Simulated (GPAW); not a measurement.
# TaN (Fm-3m) in GPAW: settings compared, part 2 of 2

GPAW 26.7.0. Earlier steps stand in the parts before.

## 3. Band structure, C09-vdW, spin-orbit coupling, no magnetisation

run.py

```python
import numpy as np
import spglib
from ase import Atoms
from ase.dft.bandgap import bandgap
from ase.io import read, write
from gpaw import GPAW, PW
from gpaw.spinorbit import soc_eigenstates

atoms = read('TaN.cif')
cell, positions, numbers = spglib.find_primitive(
    (atoms.cell[:], atoms.get_scaled_positions(), atoms.numbers), symprec=1e-4)
atoms = Atoms(numbers, cell=cell, scaled_positions=positions, pbc=True)

calc = GPAW(mode=PW(800),
            xc={'name': 'C09-vdW', 'backend': 'libvdwxc'},
            kpts={'size': (8, 8, 8), 'gamma': True},
            occupations={'name': 'fermi-dirac', 'width': 0.05},
            nbands=19,
            convergence={'density': 1e-05, 'energy': 1e-05},
            maxiter=150,
            txt='gpaw.txt')
atoms.calc = calc
energy = atoms.get_potential_energy()
forces = atoms.get_forces()
calc.write('gs.gpw')
write('result.traj', atoms)
print(f'Energy: {energy:.6f} eV')
print('Forces (eV/A):')
print(forces.round(4))
print('Fermi level:', round(calc.get_fermi_level(), 4), 'eV')
print(f'Gap: {bandgap(calc)[0]:.4f} eV, direct: {bandgap(calc, direct=True)[0]:.4f} eV')

path = atoms.cell.bandpath('GXWKGLUWLK,UX', npoints=100, eps=1e-4)
bs_calc = calc.fixed_density(kpts=path, symmetry='off', nbands=28,
                             convergence={'bands': 'CBM+6.0', 'eigenstates': 1e-6}, txt='bands.txt')
bs = bs_calc.band_structure()
bs.write('bs.json')
print(f'Gap on the path: {bandgap(bs_calc)[0]:.4f} eV')

soc = soc_eigenstates(bs_calc, theta=54.7, phi=45)
np.savetxt('soc_bands.dat', soc.eigenvalues(), fmt='%.4f')
mesh = soc_eigenstates('gs.gpw', theta=54.7, phi=45)
np.savetxt('soc_mesh.dat', mesh.eigenvalues(), fmt='%.4f')
print('Fermi level with spin-orbit coupling:', round(mesh.fermi_level, 4), 'eV')
```

TaN.cif

```cif
data_TaN
_cell_length_a 4.42264600
_cell_length_b 4.42264600
_cell_length_c 4.42264600
_cell_angle_alpha 90.00000000
_cell_angle_beta 90.00000000
_cell_angle_gamma 90.00000000
_space_group_name_H-M_alt 'Fm-3m'
_space_group_name_Hall '-F 4 2 3'
_space_group_IT_number 225
loop_
_space_group_symop_operation_xyz
'x,y,z'
'-x,-y,-z'
'-y,x,z'
'y,-x,-z'
'-x,-y,z'
'x,y,-z'
'y,-x,z'
'-y,x,-z'
'x,-y,-z'
'-x,y,z'
'-y,-x,-z'
'y,x,z'
'-x,y,-z'
'x,-y,z'
'y,x,-z'
'-y,-x,z'
'z,x,y'
'-z,-x,-y'
'z,-y,x'
'-z,y,-x'
'z,-x,-y'
'-z,x,y'
'z,y,-x'
'-z,-y,x'
'-z,x,-y'
'z,-x,y'
'-z,-y,-x'
'z,y,x'
'-z,-x,y'
'z,x,-y'
'-z,y,x'
'z,-y,-x'
'y,z,x'
'-y,-z,-x'
'x,z,-y'
'-x,-z,y'
'-y,z,-x'
'y,-z,x'
'-x,z,y'
'x,-z,-y'
'-y,-z,x'
'y,z,-x'
'-x,-z,-y'
'x,z,y'
'y,-z,-x'
'-y,z,x'
'x,-z,y'
'-x,z,-y'
'x,y+1/2,z+1/2'
'-x,-y+1/2,-z+1/2'
'-y,x+1/2,z+1/2'
'y,-x+1/2,-z+1/2'
[... 63 lines left out ...]
'-z+1/2,y,-x+1/2'
'z+1/2,-x,-y+1/2'
'-z+1/2,x,y+1/2'
'z+1/2,y,-x+1/2'
'-z+1/2,-y,x+1/2'
'-z+1/2,x,-y+1/2'
'z+1/2,-x,y+1/2'
'-z+1/2,-y,-x+1/2'
'z+1/2,y,x+1/2'
'-z+1/2,-x,y+1/2'
'z+1/2,x,-y+1/2'
'-z+1/2,y,x+1/2'
'z+1/2,-y,-x+1/2'
'y+1/2,z,x+1/2'
'-y+1/2,-z,-x+1/2'
'x+1/2,z,-y+1/2'
'-x+1/2,-z,y+1/2'
'-y+1/2,z,-x+1/2'
'y+1/2,-z,x+1/2'
'-x+1/2,z,y+1/2'
'x+1/2,-z,-y+1/2'
'-y+1/2,-z,x+1/2'
'y+1/2,z,-x+1/2'
'-x+1/2,-z,-y+1/2'
'x+1/2,z,y+1/2'
'y+1/2,-z,-x+1/2'
'-y+1/2,z,x+1/2'
'x+1/2,-z,y+1/2'
'-x+1/2,z,-y+1/2'
'x+1/2,y+1/2,z'
'-x+1/2,-y+1/2,-z'
'-y+1/2,x+1/2,z'
'y+1/2,-x+1/2,-z'
'-x+1/2,-y+1/2,z'
'x+1/2,y+1/2,-z'
'y+1/2,-x+1/2,z'
'-y+1/2,x+1/2,-z'
'x+1/2,-y+1/2,-z'
'-x+1/2,y+1/2,z'
'-y+1/2,-x+1/2,-z'
'y+1/2,x+1/2,z'
'-x+1/2,y+1/2,-z'
'x+1/2,-y+1/2,z'
'y+1/2,x+1/2,-z'
'-y+1/2,-x+1/2,z'
'z+1/2,x+1/2,y'
'-z+1/2,-x+1/2,-y'
'z+1/2,-y+1/2,x'
'-z+1/2,y+1/2,-x'
'z+1/2,-x+1/2,-y'
'-z+1/2,x+1/2,y'
'z+1/2,y+1/2,-x'
'-z+1/2,-y+1/2,x'
'-z+1/2,x+1/2,-y'
'z+1/2,-x+1/2,y'
'-z+1/2,-y+1/2,-x'
'z+1/2,y+1/2,x'
'-z+1/2,-x+1/2,y'
'z+1/2,x+1/2,-y'
'-z+1/2,y+1/2,x'
'z+1/2,-y+1/2,-x'
'y+1/2,z+1/2,x'
'-y+1/2,-z+1/2,-x'
'x+1/2,z+1/2,-y'
'-x+1/2,-z+1/2,y'
'-y+1/2,z+1/2,-x'
'y+1/2,-z+1/2,x'
'-x+1/2,z+1/2,y'
'x+1/2,-z+1/2,-y'
'-y+1/2,-z+1/2,x'
'y+1/2,z+1/2,-x'
'-x+1/2,-z+1/2,-y'
'x+1/2,z+1/2,y'
'y+1/2,-z+1/2,-x'
'-y+1/2,z+1/2,x'
'x+1/2,-z+1/2,y'
'-x+1/2,z+1/2,-y'
loop_
_atom_site_label
_atom_site_type_symbol
_atom_site_symmetry_multiplicity
_atom_site_Wyckoff_symbol
_atom_site_fract_x
_atom_site_fract_y
_atom_site_fract_z
_atom_site_occupancy
Ta1 Ta 4 b 0.5000000000 0.0000000000 0.0000000000 1
N1 N 4 a 0.0000000000 0.0000000000 0.0000000000 1
```

Potentials or basis: GPAW PAW data sets (gpaw-data 1.2.1), pw.

Command:

```bash
$ OMP_NUM_THREADS=1 python run.py
```

It converged, with:

| Quantity | Value |
| --- | --- |
| Free energy | 81.4263 eV |
| Band gap along the path | none (metal or under the smearing width) |

Levels at the corners of the path, in eV from the Fermi level:
```tsv
point	band 15	band 16	band 17	band 18	band 19	band 20	band 21	band 22
Γ	-3.68	-3.68	-2.24	-2.24	-2.24	-2.24	-1.85	-1.85
X	-4.66	-4.66	-4.30	-4.30	1.97	1.97	3.02	3.02
W	-6.29	-6.29	-0.29	-0.29	-0.14	-0.14	3.19	3.19
K	-5.98	-5.98	-2.20	-2.20	2.16	2.16	2.53	2.53
Γ	-3.68	-3.68	-2.24	-2.24	-2.24	-2.24	-1.85	-1.85
L	-7.39	-7.39	1.62	1.62	1.69	1.69	2.13	2.13
U	-5.98	-5.98	-2.20	-2.20	2.16	2.16	2.53	2.53
W	-6.29	-6.29	-0.29	-0.29	-0.14	-0.14	3.19	3.19
L	-7.39	-7.39	1.62	1.62	1.69	1.69	2.13	2.13
K	-5.98	-5.98	-2.20	-2.20	2.16	2.16	2.53	2.53
U	-5.98	-5.98	-2.20	-2.20	2.16	2.16	2.53	2.53
X	-4.66	-4.66	-4.30	-4.30	1.97	1.97	3.02	3.02
```

Caveat: spin-orbit coupling was added after a scalar SCF, so levels and gaps hold it while energy, forces, pressure and moments don't; this program's spin-orbit splittings come out too wide for heavy elements; the PAW data sets were made with another functional, which shifts forces and pressure a little.

## 4. Equation of state, PBE

run.py

```python
from ase.eos import EquationOfState
from ase.io import Trajectory
from ase.spacegroup import crystal
from ase.units import GPa
from gpaw import GPAW, PW, setup_paths

setup_paths.insert(0, '.')

# Ta 4b
# N 4a
atoms = crystal(['Ta', 'N'],
                basis=[[0.5, 0.0, 0.0],
                       [0.0, 0.0, 0.0]],
                spacegroup=225, setting=1,  # Fm-3m
                cellpar=[4.422646, 4.422646, 4.422646, 90.0, 90.0, 90.0],
                primitive_cell=True)

traj = Trajectory('eos.traj', 'w')
volumes, energies = [], []
for x in [0.94, 0.96, 0.98, 1.0, 1.02, 1.04, 1.06]:
    a = atoms.copy()
    a.set_cell(atoms.cell * x**(1 / 3), scale_atoms=True)
    calc = GPAW(mode=PW(800),
                xc='PBE',
                kpts={'size': (8, 8, 8), 'gamma': True},
                occupations={'name': 'fermi-dirac', 'width': 0.05},
                nbands=19,
                convergence={'density': 1e-05, 'energy': 1e-05},
                maxiter=150,
                txt=f'eos-{x:.2f}.txt')
    a.calc = calc
    energies.append(a.get_potential_energy(force_consistent=True))
    volumes.append(a.get_volume())
    p = -a.get_stress()[:3].mean() / GPa
    calc.write(f'eos-{x:.2f}.gpw')
    traj.write(a)
    print(f'{x:.2f} {volumes[-1]:10.4f} A^3 {energies[-1]:14.6f} eV {p:9.3f} GPa', flush=True)

v0, e0, B = EquationOfState(volumes, energies, eos='birchmurnaghan').fit()
print(f'V0 = {v0:.4f} A^3, E0 = {e0:.6f} eV, B0 = {B / GPa:.2f} GPa')
```

Potentials or basis: PAW data sets generated in the run's folder for this functional, pw.

Command:

```bash
$ gpaw-setup -f PBE N Ta
$ OMP_NUM_THREADS=1 python run.py
```

Results (log left out):

| Property | Result |
| --- | --- |
| Equilibrium volume | 10.79 Å³/atom |
| Bulk modulus | 330 GPa |
| Pressure derivative of the bulk modulus | 4.4 |

Energy against volume, from the lowest point:
```
volume (Å³/atom)  energy (meV/atom)
          10.164              41.98
          10.381              17.31
          10.597               3.74
          10.813               0.00
          11.030               5.02
          11.246              18.14
          11.462              38.31
```

## 5. Equation of state, RPBE+D3(BJ)

run.py

```python
from ase.calculators.mixing import SumCalculator
from ase.eos import EquationOfState
from ase.io import Trajectory, read
from ase.units import GPa
from dftd3.ase import DFTD3
from gpaw import GPAW, PW

atoms = read('TaN.cif')

traj = Trajectory('eos.traj', 'w')
volumes, energies = [], []
for x in [0.94, 0.96, 0.98, 1.0, 1.02, 1.04, 1.06]:
    a = atoms.copy()
    a.set_cell(atoms.cell * x**(1 / 3), scale_atoms=True)
    calc = GPAW(mode=PW(800),
                xc='RPBE',
                kpts={'size': (8, 8, 8), 'gamma': True},
                occupations={'name': 'fermi-dirac', 'width': 0.05},
                nbands=19,
                convergence={'density': 1e-05, 'energy': 1e-05},
                maxiter=150,
                txt=f'eos-{x:.2f}.txt')
    a.calc = SumCalculator([calc, DFTD3(method='rpbe', damping='d3bj')])
    energies.append(a.get_potential_energy())
    volumes.append(a.get_volume())
    p = -a.get_stress()[:3].mean() / GPa
    calc.write(f'eos-{x:.2f}.gpw')
    traj.write(a)
    print(f'{x:.2f} {volumes[-1]:10.4f} A^3 {energies[-1]:14.6f} eV {p:9.3f} GPa', flush=True)

v0, e0, B = EquationOfState(volumes, energies, eos='birchmurnaghan').fit()
print(f'V0 = {v0:.4f} A^3, E0 = {e0:.6f} eV, B0 = {B / GPa:.2f} GPa')
```

TaN.cif

```cif
data_TaN
_cell_length_a 3.12728298
_cell_length_b 3.12728298
_cell_length_c 3.12728298
_cell_angle_alpha 60.00000000
_cell_angle_beta 60.00000000
_cell_angle_gamma 60.00000000
_space_group_name_H-M_alt 'P1'
_space_group_name_Hall 'P 1'
_space_group_IT_number 1
loop_
_space_group_symop_operation_xyz
'x,y,z'
loop_
_atom_site_label
_atom_site_type_symbol
_atom_site_symmetry_multiplicity
_atom_site_Wyckoff_symbol
_atom_site_fract_x
_atom_site_fract_y
_atom_site_fract_z
_atom_site_occupancy
Ta1 Ta 1 a 0.5000000000 0.5000000000 0.5000000000 1
N1 N 1 a 0.0000000000 0.0000000000 0.0000000000 1
```

Potentials or basis: the program's PAW data sets (release 1.2.1) made for this functional, pw.

Command:

```bash
$ OMP_NUM_THREADS=1 python run.py
```

The run converged. Its results:

| Quantity | Value |
| --- | --- |
| Equilibrium volume | 9.70 Å³/atom (rough: see the caveat) |
| Bulk modulus | 448 GPa (rough) |

Energy against volume, from the lowest point:
```csv
volume (Å³/atom),energy (meV/atom)
10.164,0.00
10.381,30.50
10.597,70.44
10.813,118.61
11.030,174.08
11.246,236.25
11.462,304.12
```

Caveat: the minimum lies near or beyond the end of the volumes run. The run has no spin-orbit coupling, so splittings on Ta are missing.
